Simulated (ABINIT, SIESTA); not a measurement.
This is a calculation of MgO2 for SIESTA 5.4.2. Atoms were shifted at random by some hundredths of an Å from the given cell, which wasn't relaxed again for these runs. The cell comes from a database or a generator and needn't be the stable form of this composition.

File MgO2.fdf:

```
SystemName                      MgO2
SystemLabel                     MgO2
NumberOfSpecies                 2
NumberOfAtoms                   3
%block ChemicalSpeciesLabel
  1  12 Mg
  2   8 O
%endblock ChemicalSpeciesLabel

LatticeConstant                 1.0 Ang
%block LatticeVectors
     1.6047610160     0.9265092046     3.4939788749
    -1.6047610160     0.9265092046     3.4939788749
     0.0000000000    -1.8530184092     3.4939788749
%endblock LatticeVectors
AtomicCoordinatesFormat         Fractional
%block AtomicCoordinatesAndAtomicSpecies
     0.0111100000    -0.0033120000    -0.0034200000  1  Mg
     0.5825210000     0.5744040000     0.5584220000  2  O
     0.4303450000     0.4253690000     0.4364090000  2  O
%endblock AtomicCoordinatesAndAtomicSpecies

%block kgrid.MonkhorstPack
   10   0   0  0.0
    0  10   0  0.0
    0   0  10  0.0
%endblock kgrid.MonkhorstPack
XC.Functional                   GGA
XC.Authors                      PBEsol
PAO.BasisSize                   DZP
PAO.EnergyShift                 0.003 Ry
Mesh.Cutoff                     800 Ry
OccupationFunction              FD
ElectronicTemperature           0.05 eV
MaxSCFIterations                120
SCF.MustConverge                false
SCF.Mixer.Method                Pulay
SCF.Mixer.Weight                0.25
SCF.Mixer.History               8
SCF.DM.Tolerance                5.0e-05
SCF.H.Tolerance                 1.0e-03 eV
WriteForces                     true
Charge.Mulliken                 end
%block PAO.Basis
  Mg 4
  n=2 0 2
    2.604 0.000
  n=3 0 2
    8.229 0.000
  n=2 1 2
    2.943 0.000
  n=3 1 1
    8.229
%endblock PAO.Basis
```

Potentials or basis: PseudoDojo 0.4 standard (PBEsol files), converted to PSML, two zetas on semicore shells, DZP (energy shift 0.003 Ry; two zetas on semicore shells).

The run is started by

```bash
$ siesta MgO2.fdf > MgO2.out 2>&1
```

Problem. What does the same run look like in ABINIT 10.8.3 (patched build)? Potentials or basis there: PseudoDojo NC SR PBEsol v0.4.1 standard, cutoff 1143 eV.

Solution. As run (cutoffs and basis follow the program's own potentials, and thresholds, step limits or extra output files can differ):

The input run.abi:

```
pp_dirpath "./"
pseudos "Mg.upf, O.upf"

acell 7.4737570706 7.4737570706 7.4737570706
rprim
     0.4057609562     0.2342661973     0.8834463171
    -0.4057609562     0.2342661973     0.8834463171
     0.0000000000    -0.4685323946     0.8834463171
ntypat 2
znucl 12 8
natom 3
typat 1 2 2
xcart
     0.0231438634     0.0135622417     0.0152966395
     0.0130258452     0.0371354154     5.9933861811
     0.0079852908    -0.0158470134     4.5146504658 Angstrom
chkprim 0
chksymtnons 0
tolsym 1.0e-6

ecut 42.0

kptopt 1
ngkpt 10 10 10
nshiftk 1
shiftk 0.0 0.0 0.0

ixc -116133

nband 15
occopt 3
tsmear 0.00183747

nstep 100
tolvrs 1.0e-10

iomode 3
prtwf 0
prtden 0
prteig 0
prtebands 0
enunit 2
```

Potentials or basis: PseudoDojo NC SR PBEsol v0.4.1 standard.

Command:

```sh
$ abinit run.abi > log 2>&1
```

Both were run:

|  | SIESTA | ABINIT |
| --- | --- | --- |
| Pressure | -1.6 GPa | -4.6 GPa |

Pressure is positive in compression.

Wall time with 3 atoms in the input: PBEsol single point in ABINIT, 16 min, on one thread of Arm Neoverse V1. Time covers all that its run computed. The hosts were shared with other jobs, which can slow a run.
